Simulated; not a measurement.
# ThGe2: finding the volume of zero pressure, part 3 of 3

The cell of ThGe2 is brought to zero pressure in steps from a wide start, first on a coarse mesh.

DFT PBE, scalar-relativistic, plane waves, PAW.

### 7 Fine mesh, 23.61 Å³/atom

Input file input.yaml:

```yaml
crystal:
  lattice:
    - [2.0303591084, -8.3164194169, 0.0]
    - [2.0303591084, 8.3164194169, 0.0]
    - [0.0, 0.0, 4.1943240099]
  atoms:
    - { symbol: Ge, position: [0.2991667066, 0.7008332934, 0.5] }
    - { symbol: Ge, position: [0.7008332934, 0.2991667066, 0.5] }
    - { symbol: Ge, position: [0.5, 0.5, 0.0] }
    - { symbol: Ge, position: [0.0, 0.0, 0.5] }
    - { symbol: Th, position: [0.1385840803, 0.8614159197, 0.0] }
    - { symbol: Th, position: [0.8614159197, 0.1385840803, 0.0] }
basis:
  ecutwfc: 420
kpoints:
  mp_grid: { grid: [10, 10, 8] }
hamiltonian:
  xc: pbe
scf:
  occupations: { method: gaussian, width: 0.1 }
output:
  forces: true
  stress: true
  eigenvalues: true
relax:
  adjacent_minimum: "off"
  f_tol: 0.005
  max_steps: 40
  cell: { stress_tol: 0.05, fix: [volume] }
```

Started as:

```bash
dft run input.yaml --threads 2 --pin off --max-ram 5632MiB --backend cpu --events-out ev --progress --plain --runs-dir out
```

The log of the run:

```text
Warning: RAYON_NUM_THREADS=2 ignored (pool sized by the plan → 2); use --threads N
basis.fft_grid_basis auto: the FFT boxes are laid along the combinations [[1, 1, 0], [0, 1, 0], [0, 0, 1]] of the cell's own vectors, 4.061, 8.561 and 4.194 Å long. The dense box has 30×60×30 points. Along the cell's own vectors, as sized, it would have 60×60×30, 2.00 times as many. Of the 8 symmetry operations that the crystal satisfies within crystal.symmetry.tolerance (time reversal apart; of a slab, those that keep its plane) the dense box along the cell's own vectors carries 8, and the one as laid loses 4 of those. basis.fft_grid_basis: typed keeps the cell's own vectors: state it where this run's energies or levels are differenced outside the engine with another run's, or held beside a run that keeps those vectors.
Engine: dft, x86_64-unknown-linux-gnu
Pseudopotentials: kind: paw
Pseudopotential: Ge, paw, valence charge 14, recommended cutoff 420 eV (normal), Ge.paw
Pseudopotential: Th, paw, valence charge 12, recommended cutoff 420 eV (normal), Th.paw
Functional definition: PBE
  parameter kappa = 0.804
  parameter beta = 0.06672455060314922
  exchange = pbe_x(kappa = kappa, mu = beta*pi^2/3)
  correlation = pbe_c(beta = beta)
Crystal: 6 atoms, lattice volume = 141.645 Å³
Basis set: ecut = 420 eV, 2767 PW (Γ), FFT grids on a1+a2, a2, a3, exchange–correlation on 60×120×60 points (8 copies of the dense FFT grid, shifted against one another)
Bands: 48, of which v1, the nominal top of the filled ones, is band 40 counted from 1 (39 counted from 0)
Symmetry: 8 space group operations
Space group: Cmmm (ITA 65), of the structure as read, at distance tolerance 5.2e-5 Å
k-points: 155 of 800
Non-local potential: Ge, projectors of the file, l = 0: 2, l = 1: 2, l = 2: 3, l = 3: 1
Non-local potential: Th, projectors of the file, l = 0: 3, l = 1: 2, l = 2: 2, l = 3: 3
PAW form: soft (Blöchl's): semilocal exchange-correlation on the pseudo side does not see the compensation charge
PAW one-centre angular grid: Ge, 590 points (default); XC on 64 Gauss nodes
PAW one-centre angular grid: Th, 590 points (default); XC on 64 Gauss nodes
Initial density: superposition of atomic densities (neutral atoms: chi_scale 0, normalization atom), corrected by the library's trained network
Initial wavefunctions: pseudopotential atomic-orbital guess
Functional: x = pbe(κ = 0.804, μ = 0.2195149727645171), c = pbe(β = 0.06672455060314922)
SCF iter   1: F=—  HF=-43651.030401 eV  |F-HF|=—  |Δ(HF+E_count)|=         —  Δρ=4.76e-3  dr2=3.46e-2  ethr=1.77e-3  ⟨swp⟩=5.1  Hψ=26425  notcnv=0
preconditioner: auto → Kerker (q_TF=auto, 2.481 Å⁻¹)  [metal: Δε(μ)=0.011 eV  Ē_g=18.223 eV  σ=0.100 eV  W_gap=0.06  n_scr=44 (ndim 8)  ℏωp=27.2 eV  f_vac=0.000  D(μ)=2.57/eV (n_scr^D=14)]
SCF iter   2: F=—  HF=-43651.030100 eV  |F-HF|=—  |Δ(HF+E_count)|=   3.02e-4  Δρ=2.90e-3  dr2=1.63e-2  ethr=4.32e-5  ⟨swp⟩=1.2  Hψ=8729  notcnv=0
SCF iter   3: F=—  HF=-43651.031289 eV  |F-HF|=—  |Δ(HF+E_count)|=   1.19e-3  Δρ=4.91e-4  dr2=3.93e-4  ethr=2.04e-5  ⟨swp⟩=2.0  Hψ=9594  notcnv=0
SCF iter   4: F=—  HF=-43651.031134 eV  |F-HF|=—  |Δ(HF+E_count)|=   1.55e-4  Δρ=2.42e-4  dr2=1.01e-4  ethr=4.92e-7  ⟨swp⟩=2.0  Hψ=12954  notcnv=0
SCF iter   5: F=—  HF=-43651.031132 eV  |F-HF|=—  |Δ(HF+E_count)|=   1.34e-6  Δρ=9.13e-5  dr2=2.58e-5  ethr=1.26e-7  ⟨swp⟩=2.7  Hψ=13383  notcnv=0
SCF iter   6: F=—  HF=-43651.031157 eV  |F-HF|=—  |Δ(HF+E_count)|=   2.52e-5  Δρ=2.44e-5  dr2=1.98e-6  ethr=3.22e-8  ⟨swp⟩=2.0  Hψ=8799  notcnv=0  defer=2
SCF iter   7: F=-43651.031157 eV  HF=-43651.031157 eV  |F-HF|=5.89e-8  |Δ(HF+E_count)|=   1.64e-7  Δρ=4.78e-6  dr2=5.77e-8  ethr=1.25e-10  ⟨swp⟩=11.1  Hψ=37155  notcnv=0
SCF 1 converged in 7 iterations: F = -43651.031157 eV  dr2 = 5.77e-8
relax step   1: F+E_penalty+E_count = -43651.03115723 eV  Δ(F+E_penalty+E_count) = +0.000e0 eV  max|allowed force component| = 8.084e-3 eV/Å  Δτ_max = 0.0000 Å  P = +0.006 GPa  Ω = 141.645 Å³  fix = [volume]  reactions: volume +0.006 GPa  (7 SCF iters, dr2 threshold 1.00e-7 eV, accepted)
Initial density: handed on by an earlier stage of this run
Initial wavefunctions: those handed on with the density
iter 1 solved again at ethr=5.26e-7 eV; its pass at ethr=3.10e-3 eV (dr2=4.21e-4 eV) is discarded
SCF iter   1: F=—  HF=-43651.031175 eV  |F-HF|=—  |Δ(HF+E_count)|=         —  Δρ=1.92e-4  dr2=4.34e-4  ethr=5.26e-7  ⟨swp⟩=2.0  Hψ=31994  notcnv=0
preconditioner: auto → Kerker (q_TF=auto, 2.481 Å⁻¹)  [metal: Δε(μ)=0.014 eV  Ē_g=18.219 eV  σ=0.100 eV  W_gap=0.08  n_scr=44 (ndim 8)  ℏωp=27.2 eV  f_vac=0.000  D(μ)=2.60/eV (n_scr^D=14)]
SCF iter   2: F=—  HF=-43651.031146 eV  |F-HF|=—  |Δ(HF+E_count)|=   2.90e-5  Δρ=1.19e-4  dr2=2.04e-4  ethr=5.26e-7  ⟨swp⟩=1.0  Hψ=7440  notcnv=0
SCF iter   3: F=—  HF=-43651.031120 eV  |F-HF|=—  |Δ(HF+E_count)|=   2.61e-5  Δρ=3.57e-5  dr2=1.96e-6  ethr=2.55e-7  ⟨swp⟩=2.0  Hψ=8586  notcnv=0
SCF iter   4: F=—  HF=-43651.031144 eV  |F-HF|=—  |Δ(HF+E_count)|=   2.42e-5  Δρ=1.63e-5  dr2=5.16e-7  ethr=2.45e-9  ⟨swp⟩=2.0  Hψ=13370  notcnv=0
SCF iter   5: F=—  HF=-43651.031144 eV  |F-HF|=—  |Δ(HF+E_count)|=   1.11e-7  Δρ=5.35e-6  dr2=1.53e-7  ethr=6.45e-10  ⟨swp⟩=2.0  Hψ=11859  notcnv=0
SCF iter   6: F=—  HF=-43651.031144 eV  |F-HF|=—  |Δ(HF+E_count)|=   2.14e-8  Δρ=1.30e-6  dr2=5.61e-9  ethr=1.91e-10  ⟨swp⟩=2.0  Hψ=8826  notcnv=0
SCF iter   7: F=-43651.031144 eV  HF=-43651.031144 eV  |F-HF|=8.29e-10  |Δ(HF+E_count)|=  3.64e-10  Δρ=5.44e-7  dr2=5.33e-10  ethr=5.11e-12  ⟨swp⟩=5.4  Hψ=27604  notcnv=0
SCF 2 converged in 7 iterations: F = -43651.031144 eV  dr2 = 5.33e-10
relax step   2: F+E_penalty+E_count = -43651.03114407 eV  Δ(F+E_penalty+E_count) = +1.316e-5 eV  max|allowed force component| = 1.396e-2 eV/Å  Δτ_max = 0.0025 Å  P = -0.008 GPa  Ω = 141.645 Å³  energy of the carried Pulay correction = -3.616e-18 eV  fix = [volume]  (7 SCF iters, dr2 threshold 4.08e-9 eV, rejected (line search))
iter 1 solved again at ethr=1.94e-7 eV; its pass at ethr=3.10e-3 eV (dr2=1.55e-4 eV) is discarded
SCF iter   1: F=—  HF=-43651.031161 eV  |F-HF|=—  |Δ(HF+E_count)|=         —  Δρ=1.17e-4  dr2=1.60e-4  ethr=1.94e-7  ⟨swp⟩=2.0  Hψ=31896  notcnv=0
preconditioner: auto → Kerker (q_TF=auto, 2.481 Å⁻¹)  [metal: Δε(μ)=0.012 eV  Ē_g=18.221 eV  σ=0.100 eV  W_gap=0.07  n_scr=44 (ndim 8)  ℏωp=27.2 eV  f_vac=0.000  D(μ)=2.60/eV (n_scr^D=14)]
SCF iter   2: F=—  HF=-43651.031153 eV  |F-HF|=—  |Δ(HF+E_count)|=   8.48e-6  Δρ=7.28e-5  dr2=7.54e-5  ethr=1.94e-7  ⟨swp⟩=1.0  Hψ=7440  notcnv=0
SCF iter   3: F=—  HF=-43651.031173 eV  |F-HF|=—  |Δ(HF+E_count)|=   2.00e-5  Δρ=2.27e-5  dr2=8.23e-7  ethr=9.42e-8  ⟨swp⟩=2.0  Hψ=8589  notcnv=0
SCF iter   4: F=—  HF=-43651.031167 eV  |F-HF|=—  |Δ(HF+E_count)|=   6.09e-6  Δρ=1.11e-5  dr2=2.10e-7  ethr=1.03e-9  ⟨swp⟩=2.0  Hψ=13383  notcnv=0
SCF iter   5: F=—  HF=-43651.031166 eV  |F-HF|=—  |Δ(HF+E_count)|=   2.88e-8  Δρ=3.34e-6  dr2=5.99e-8  ethr=2.63e-10  ⟨swp⟩=2.0  Hψ=11309  notcnv=0
SCF iter   6: F=—  HF=-43651.031166 eV  |F-HF|=—  |Δ(HF+E_count)|=   8.35e-9  Δρ=7.56e-7  dr2=2.00e-9  ethr=7.49e-11  ⟨swp⟩=2.0  Hψ=8839  notcnv=0
SCF iter   7: F=—  HF=-43651.031166 eV  |F-HF|=—  |Δ(HF+E_count)|=  1.31e-10  Δρ=2.95e-7  dr2=1.68e-10  ethr=2.50e-12  ⟨swp⟩=2.0  Hψ=13373  notcnv=0
SCF iter   8: F=-43651.031166 eV  HF=-43651.031166 eV  |F-HF|=4.37e-11  |Δ(HF+E_count)|=  7.28e-11  Δρ=1.46e-7  dr2=4.20e-11  ethr=1.00e-12  ⟨swp⟩=5.1  Hψ=27489  notcnv=0
SCF 3 converged in 8 iterations: F = -43651.031166 eV  dr2 = 4.20e-11
relax step   3: F+E_penalty+E_count = -43651.03116648 eV  Δ(F+E_penalty+E_count) = -9.249e-6 eV  max|allowed force component| = 2.740e-4 eV/Å  Δτ_max = 0.0009 Å  P = +0.000 GPa  Ω = 141.645 Å³  energy of the carried Pulay correction = -1.085e-17 eV  fix = [volume]  reactions: volume +0.000 GPa  (8 SCF iters, accepted)
Initial wavefunctions: pseudopotential atomic-orbital guess (no wavefunctions were taken with the density)
iter 1 solved again at ethr=5.23e-8 eV; its pass at ethr=3.10e-3 eV (dr2=4.18e-5 eV) is discarded
SCF iter   1: F=—  HF=-43651.031137 eV  |F-HF|=—  |Δ(HF+E_count)|=         —  Δρ=5.60e-7  dr2=1.73e-10  ethr=5.23e-8  ⟨swp⟩=4.5  Hψ=50165  notcnv=0
eigensolver tolerance schedule: the retry pair's looser diagonalisation over-reported the residual by 242257.64 of it (diagonalisation noise at an unbounded share of the residual, at the tolerance the schedule requests for it); recorded, not acted on — ethr = c·dr2/N_el stays at c = 1.0e-1
preconditioner: auto → Kerker (q_TF=auto, 2.481 Å⁻¹)  [metal: Δε(μ)=0.014 eV  Ē_g=18.221 eV  σ=0.100 eV  W_gap=0.08  n_scr=44 (ndim 8)  ℏωp=27.2 eV  f_vac=0.000  D(μ)=2.60/eV (n_scr^D=14)]
SCF iter   2: F=—  HF=-43651.031167 eV  |F-HF|=—  |Δ(HF+E_count)|=   2.96e-5  Δρ=2.42e-7  dr2=4.08e-11  ethr=1.00e-12  ⟨swp⟩=8.0  Hψ=48412  notcnv=0
SCF iter   3: F=-43651.031167 eV  HF=-43651.031167 eV  |F-HF|=1.46e-11  |Δ(HF+E_count)|=    0.00e0  Δρ=1.64e-7  dr2=2.19e-11  ethr=1.00e-12  ⟨swp⟩=2.6  Hψ=21863  notcnv=0
SCF 4 converged in 3 iterations: F = -43651.031167 eV  dr2 = 2.19e-11
relax step   4: F+E_penalty+E_count = -43651.03116652 eV  Δ(F+E_penalty+E_count) = -4.040e-8 eV  max|allowed force component| = 2.742e-4 eV/Å  Δτ_max = 0.0000 Å  P = +0.000 GPa  Ω = 141.645 Å³  fix = [volume]  reactions: volume +0.000 GPa  stress off target by 2.19e-3 GPa on what of the cell is left free  SCF on the basis re-selected at this cell (its energy is not comparable with the rows above)  (3 SCF iters)
basis re-selected at this cell: Δ(F+E_penalty+E_count) = -4.040e-8 eV, ΔP = -0.000 GPa vs the last step (what re-selecting the basis moved, of the pressure what is left beyond the Pulay correction that the steps carried, after the strain that the cell walked since its last selection, with what the two solves' SCF thresholds leave and, on support functions, any second-order correction that the steps lacked; it is no measure of the basis error at this ecutwfc). This SCF's stress stands 2.19e-3 GPa from its target on what of the cell is left free (relax.cell.stress_tol is 5.00e-2 GPa) and its largest allowed force component is 2.74e-4 eV/Å (relax.f_tol is 5.00e-3 eV/Å): within both
SCF converged after 3 iterations
Free energy (F): -43651.031167 eV
Harris-Foulkes:  -43651.031167 eV  (|F-HF|=1.46e-11)
Internal energy: -43651.018161 eV  (E = F + TS)
E sigma→0 (E₀):  -43651.024664 eV
Entropy (-TS):   -0.013006 eV (-2.168 meV/atom)
Fermi energy:    12.712072 eV
--- Per-component energies (eV) ---
  E_band       = -411.022535
  E_kinetic    = 895.196973
  E_local      = -9979.338590  (includes V_loc(G=0)·N_el)
  E_nonlocal   = 1985.637411
  E_hartree    = 4319.350946
  E_xc         = -1081.251053
  E_vxc        = -615.156329  (∫ρ·V_xc dr)
  E_paw        = -32171.788777  (= ΣΔE_a)
  E_vpaw       = -1336.065208  (= ΣTr[D̂ρ^β])
  E_aug_tail   = 0.001199  (compensation charges beyond the density's cutoff)
  E_ewald      = -7618.826270
  E_smearing   = -0.013006  (= −TS)
  E_closure    = -0.000000  (closes the sum)
  Σ components = -43651.031167   (vs F -43651.031167, Δ=0.00e0)
--- Forces (eV/Å), atoms counted from 1 ---
  atom   1  Ge    -0.00000000    -0.00027418    -0.00000000
  atom   2  Ge     0.00000000     0.00027418     0.00000000
  atom   3  Ge     0.00000000    -0.00000000     0.00000000
  atom   4  Ge     0.00000000     0.00000000     0.00000000
  atom   5  Th    -0.00000000     0.00010295     0.00000000
  atom   6  Th     0.00000000    -0.00010295    -0.00000000
  max |Σ_I F_I| component: 1.58e-30 eV/Å
--- Stress (GPa, compression-positive) ---
       -0.000070       0.000000       0.000000
        0.000000      -0.001940       0.000000
        0.000000       0.000000       0.002277
  P = ⅓ Tr σ = 0.0001 GPa (0.001 kbar)
--- Band table (eV; the first three rows and the last of 155) ---
  k-point 0: bands = ["-26.8033", "-26.7916", "-11.6260", "-11.5647", "-11.4912", "-11.4837", "-11.4715", "-11.4530", "-11.4382", "-11.4272", "-11.4206", "-11.4196", "-11.3927", "-11.3871", "-11.2885", "-11.2833", "-11.2652", "-11.2499", "-11.2218", "-11.1845", "-11.1808", "-11.1352", "-5.2049", "-4.7320", "-4.6973", "-4.6191", "-4.5485", "-4.5116", "1.7357", "3.4347", "5.5883", "7.8033", "10.0692", "10.3410", "10.3522", "10.5965", "10.7651", "11.2428", "11.3205", "12.4126", "13.3600", "13.5450", "13.8624", "14.5441", "14.5534", "14.5557", "14.7315", "14.9481"]
  k-point 1: bands = ["-26.8016", "-26.7901", "-11.6259", "-11.5650", "-11.4921", "-11.4834", "-11.4717", "-11.4527", "-11.4378", "-11.4279", "-11.4204", "-11.4143", "-11.3903", "-11.3866", "-11.2880", "-11.2828", "-11.2668", "-11.2484", "-11.2278", "-11.1850", "-11.1816", "-11.1365", "-5.1866", "-4.7795", "-4.7237", "-4.6851", "-4.5395", "-4.5042", "1.9151", "3.4223", "5.7771", "7.3183", "9.9585", "10.4933", "10.5176", "10.7304", "10.8766", "11.1729", "11.1902", "12.8138", "12.9704", "13.3059", "13.6163", "14.2827", "14.4007", "14.6705", "14.8097", "14.9272"]
  k-point 2: bands = ["-26.7976", "-26.7863", "-11.6257", "-11.5655", "-11.4941", "-11.4827", "-11.4722", "-11.4521", "-11.4369", "-11.4294", "-11.4198", "-11.3998", "-11.3852", "-11.3842", "-11.2866", "-11.2817", "-11.2709", "-11.2445", "-11.2438", "-11.1862", "-11.1834", "-11.1397", "-5.1427", "-4.9653", "-4.8397", "-4.7026", "-4.5175", "-4.4864", "2.3652", "3.4215", "6.2708", "6.3771", "9.6718", "10.3219", "10.5657", "10.6862", "11.1018", "11.1958", "11.9856", "12.5038", "12.9476", "13.0805", "13.5070", "13.9468", "14.2434", "14.6052", "14.7657", "14.8672"]
  k-point 154: bands = ["-26.7902", "-26.7827", "-11.6253", "-11.5663", "-11.4971", "-11.4816", "-11.4728", "-11.4512", "-11.4356", "-11.4314", "-11.4194", "-11.3833", "-11.3748", "-11.3718", "-11.2846", "-11.2798", "-11.2774", "-11.2741", "-11.2385", "-11.1880", "-11.1862", "-11.1446", "-5.1851", "-5.0768", "-4.9245", "-4.8317", "-4.5071", "-4.4397", "2.9037", "4.3956", "4.5471", "7.2024", "8.2605", "10.0054", "10.2700", "10.3955", "11.9134", "12.1349", "12.7595", "12.7675", "12.7834", "13.1612", "13.3915", "14.0792", "14.1212", "14.4372", "14.4718", "14.8778"]
--- Relaxed structure (3 steps of the walk, 2 accepted, 1 SCFs on fresh bases) ---
  F+E_penalty+E_count = -43651.03116652 eV   max|allowed force component| = 2.742e-4 eV/Å   (the final SCF, on the basis selected at the relaxed cell)
  cell:  # Å, volume = 141.6450 Å³
    - [2.030644438034631, -8.316197038884473, 1.5597554307806143e-34]
    - [2.030644438034631, 8.316197038884473, -1.5128712545464495e-34]
    - [4.8426759889364024e-36, -7.748281582298244e-35, 4.193846799546693]
  atoms:
    - { symbol: Ge, position: [0.2991857099994698, 0.7008142900005302, 0.5] }
    - { symbol: Ge, position: [0.7008142900005302, 0.2991857099994698, 0.5] }
    - { symbol: Ge, position: [0.5, 0.5, -4.176194859519056e-52] }
    - { symbol: Ge, position: [3.361337031872208e-36, 2.999490738743959e-36, 0.5] }
    - { symbol: Th, position: [0.13863844390852265, 0.8613615560914774, 5.345529420184391e-51] }
    - { symbol: Th, position: [0.8613615560914774, 0.13863844390852265, 0.0] }
```

It took 2.3 min on 2 threads of Intel Xeon Platinum 8259CL at 2.50GHz (Skylake/Cascade Lake), shared host; peak memory 1 GiB.

Relaxation path:

| step | E - E(step 1) (eV/cell) | largest force component (eV/Å) | pressure (GPa) | volume (Å³) |
| --- | --- | --- | --- | --- |
| 1 | 0.0000 | 0.0081 | 0.01 | 141.64 |
| 2 | 0.0000 | 0.0140 | -0.01 | 141.64 |
| 3 | 0.0000 | 0.0003 | 0.00 | 141.64 |
| 4 | 0.0000 | 0.0003 | 0.00 | 141.64 |

Step 1 is the start. Step 4 repeats the geometry before it on a plane-wave basis chosen anew for that cell, so its energy need not be comparable with the rows above. Step 2 was tried and not accepted.

Lengths and angles in the start's conventional setting:

|  | before | after | change |
| --- | --- | --- | --- |
| a (Å) | 4.061 | 4.061 | 0.0 % |
| b (Å) | 16.633 | 16.632 | 0.0 % |
| c (Å) | 4.194 | 4.194 | 0.0 % |
| volume (Å³/atom) | 23.61 | 23.61 | 0.0 % |
| shortest distance (Å) | 2.607 | 2.608 | 0.0 % |
| space group (0.01 Å) | Cmmm | Cmmm | same |

Forces and stress were held to the start's 8 operations: a distortion of lower symmetry was not tested.

### 8 Pressure against volume

```tsv
mesh	volume (Å³/atom)	pressure (GPa)	gap on the mesh
6×6×4	24.671	-3.61	none (metal)
6×6×4	24.077	-1.73	none (metal)
6×6×4	23.594	0.00	none (metal)
10×10×8	23.594	0.05	none (metal)
10×10×8	23.689	-0.30	none (metal)
10×10×8	23.607	0.00	none (metal)
```

### 9 Outcome

The summary covers parts 1 to 3.

```
                   quantity                                                                       value
relaxed cell (conventional)  a = 4.061 Å, b = 16.632 Å, c = 4.194 Å, α = 90.00°, β = 90.00°, γ = 90.00°
                     volume                                                               23.61 Å³/atom
              pressure left                                                                    0.00 GPa
            gap on the mesh                                                                none (metal)
```

What this shows: 6 runs bring the pressure to 0.00 GPa, at 96 % of the first volume. Spin-orbit coupling is left out for Th.
